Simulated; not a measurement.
Na2S: the effect of functional

Crystal: Na2S.

```
S Na
1.0
     0.00000    3.27350    3.27350
     3.27350    0.00000    3.27350
     3.27350    3.27350    0.00000
S Na
1 2
Direct
  0.00000 0.00000 0.00000
  0.75000 0.75000 0.75000
  0.25000 0.25000 0.25000
```

Alike in all runs:

```yaml
Program: an electronic-structure code
Task: band structure
Potentials_or_basis: all-electron LAPW, scalar-relativistic
Basis_error_allowed: 0.002 eV/atom
k_mesh: 7 × 7 × 7
Occupations: fermi-dirac, width 0.05 eV
Spin: no spin polarisation
```

```csv
functional,cutoff,gap on the mesh (eV),pressure (GPa)
LDA,144 eV (chosen from the basis error),2.24,-2.1
PBEsol,143 eV (chosen from the basis error),2.36,-0.6
r2SCAN,144 eV (chosen from the basis error),?,?
```

What does the run with functional r2SCAN give?

gap on the mesh 3.03 eV; pressure -0.5 GPa.

Runs at the PBE level aren't shown here.

Wall-clock times with 3 atoms in the input: PBEsol band structure, 3.2 s; LDA band structure, 3.2 s; r2SCAN band structure, 4.3 s. They ran on 2 threads of Arm Neoverse V2. This isn't a like-for-like benchmark. The hosts were shared, and the program was a development build.
